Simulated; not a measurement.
**YbSn3: the effect of functional**

YbSn3:

```xyz
4
Lattice="4.8610 0.0000 0.0000 0.0000 4.8610 0.0000 0.0000 0.0000 4.8610" Properties=species:S:1:pos:R:3 pbc="T T T"
Yb    0.0000    0.0000    0.0000
Sn    2.4305    2.4305    0.0000
Sn    2.4305    0.0000    2.4305
Sn    0.0000    2.4305    2.4305
```

Alike in all runs:

```yaml
Program: an electronic-structure code
Task: band structure
Potentials_or_basis: all-electron LAPW, scalar-relativistic
Cutoff: 177 eV (chosen from the basis error)
Basis_error_allowed: 0.002 eV/atom
k_mesh: 6 × 6 × 6
Occupations: fermi-dirac, width 0.05 eV
Spin: collinear spin, ferromagnetic start
Starting_moments: "[1.0, 0.0, 0.0, 0.0] μB"
```

| functional | pressure (GPa) |
| --- | --- |
| PBEsol | ? |
| LDA | -7.3 |
| r2SCAN | -4.8 |

What does the run with functional PBEsol give?

Pressure -5.8 GPa.

Caveats: an open f shell can end in a state above the lowest; the starting moments weren't kept.

Wall time of the runs with 4 atoms in the input: LDA band structure, 61 s; PBEsol band structure, 62 s; r2SCAN band structure, 89 s. They ran on 4 threads of Arm Neoverse V1. Each time covers all that its run computed. The hosts were shared with other jobs. The program was a development build.
